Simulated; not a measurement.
## Sr₂NCl (R-3m): zone-centre phonons and dielectric response

Perturbation theory with PBEsol on the PBEsol cell, ground state and force constants on a 6×6×6 mesh. No spin polarisation and no zero-point or thermal motion.

Space group R-3m (No. 166), trigonal; conventional cell a = 3.847 Å, c = 20.920 Å, 22.34 Å³ an atom. Sr has 3 N at 2.59 Å and 3 Cl at 3.09 Å; N has 6 Sr at 2.59 Å; Cl has 6 Sr at 3.09 Å.

```cif
data_structure
_symmetry_space_group_name_H-M 'R-3m:H'
_symmetry_Int_Tables_number 166
_cell_length_a 3.8469
_cell_length_b 3.8469
_cell_length_c 20.9203
_cell_angle_alpha 90.000
_cell_angle_beta 90.000
_cell_angle_gamma 120.000
_cell_volume 268.12
loop_
_atom_site_label
_atom_site_type_symbol
_atom_site_symmetry_multiplicity
_atom_site_Wyckoff_symbol
_atom_site_fract_x
_atom_site_fract_y
_atom_site_fract_z
_atom_site_occupancy
Sr1 Sr 6 c 0.00000 0.00000 0.23052 1
N1 N 3 b 0.33333 0.66667 0.16667 1
Cl1 Cl 3 a 0.00000 0.00000 0.00000 1
```

Optical modes without the longitudinal term:
```tsv
ω (cm⁻¹)	degeneracy	IR intensity, summed over the level ((D/Å)²/amu)
108	2	0.00
112	2	5.37
164	1	4.53
203	1	0.00
248	2	43.02
387	1	7.70
```

All optical modes at Γ are real, from 108 to 387 cm⁻¹ without the longitudinal term; this says nothing of other wave vectors. With the long-range field the highest mode reaches 444 cm⁻¹. The program warns that the force constants, and all that is formed from them, aren't settled on this k mesh. Of the real levels 4 are infrared active, the strongest at 248 cm⁻¹.

The clamped-ion dielectric constant comes out as 4.96 along x and y, 4.52 along z. With the ions relaxed, ε⁰ is 18.4 along x and y, 9.8 along z. Born charges, averaged over directions: Sr +2.27, N -3.06, Cl -1.48 e.

For comparison, on the r2SCAN cell the mean ε∞ is 4.29 with r2SCAN (ground state on 6×6×6; least gap 2.21 eV), 4.68 with PBE (ground state on 6×6×6; least gap 1.91 eV).

Run times: 8 timed runs behind this took 4.8 s to 4.3 min of wall time each (median 37 s), on 2 threads of Arm Neoverse V2. Among them: PBE band structure (4 atoms), 4.8 s; r2SCAN single point (4 atoms), 10 s; PBE relaxation (4 atoms), 15 s; PBEsol relaxation (4 atoms), 22 s; r2SCAN relaxation (4 atoms), 52 s; PBEsol phonon run, 2.1 min. Launch command: `dft run input.yaml --threads 2 --pin off --max-ram 2211MiB --backend cpu --events-out ev --progress --plain --runs-dir out`. The times give a sense of scale, and aren't a controlled comparison. The hosts were shared, so the times are rough. The program was a development build.
